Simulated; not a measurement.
HgTe and HgO in the rock salt type

Theory: DFT PBE, scalar-relativistic, plane waves, PAW. Settings: cutoff 420 eV, Γ-centred meshes spaced at most about 0.3 Å⁻¹, and about 0.25 Å⁻¹ or finer for metals (2π included), Gaussian smearing. No spin polarisation.

Formation energies are uncorrected and refer to the elements' standard structures at the same level (O₂ as a molecule). The references include crystalline Hg.

HgTe in the rock salt type (Fm-3m (No. 225); COD) has a = 6.143 Å, 28.98 Å³/atom, shortest distance 3.07 Å (Hg–Te), formation energy -0.02 eV/atom, no gap on its mesh:

```yaml
crystal:
  lattice:
    - [0.00000, 3.07158, 3.07158]
    - [3.07158, 0.00000, 3.07158]
    - [3.07158, 3.07158, 0.00000]
  atoms:
    - { symbol: Hg, position: [0.00000, 0.00000, 0.00000] }
    - { symbol: Te, position: [0.50000, 0.50000, 0.50000] }
```

**Question.** The element O takes the place of Te, and the cell is relaxed in the same type. What changes?

**Answer.** HgO (COD, symmetry changed) has a = 4.922 Å, 14.90 Å³/atom, shortest distance 2.46 Å (Hg–O), formation energy -0.13 eV/atom, no gap on its mesh. The volume per atom changes by -48.6 % and the formation energy by -0.10 eV/atom (from unrounded values). The covalent radius goes from 1.38 Å (Te) to 0.66 Å (O), a change of -0.72 Å, and the nearest contact of that site goes from 3.07 Å (Te–Hg) to 2.46 Å (O–Hg); the electronegativity goes from 2.10 to 3.44. The lowest form of HgTe computed here is another, zinc blende type, F-43m (COD), 153 meV/atom lower. The lowest form of HgO computed here is another, Pnma (Materials Project, matches COD), 192 meV/atom lower. That form is held by weak contacts, which a level without dispersion describes poorly.

```
Hg O
1.0
     0.00000    2.46095    2.46095
     2.46095    0.00000    2.46095
     2.46095    2.46095    0.00000
Hg O
1 1
Direct
  0.00000 0.00000 0.00000
  0.50000 0.50000 0.50000
```

Spin–orbit coupling, which can matter for Hg and Te, is left out. The reference form of Te is held partly by dispersion forces, which this level lacks. A cell with a lower form of its own composition isn't stable at this level. Some structure types and database cells were kept out of the candidates from the start, so a known form may be missing.
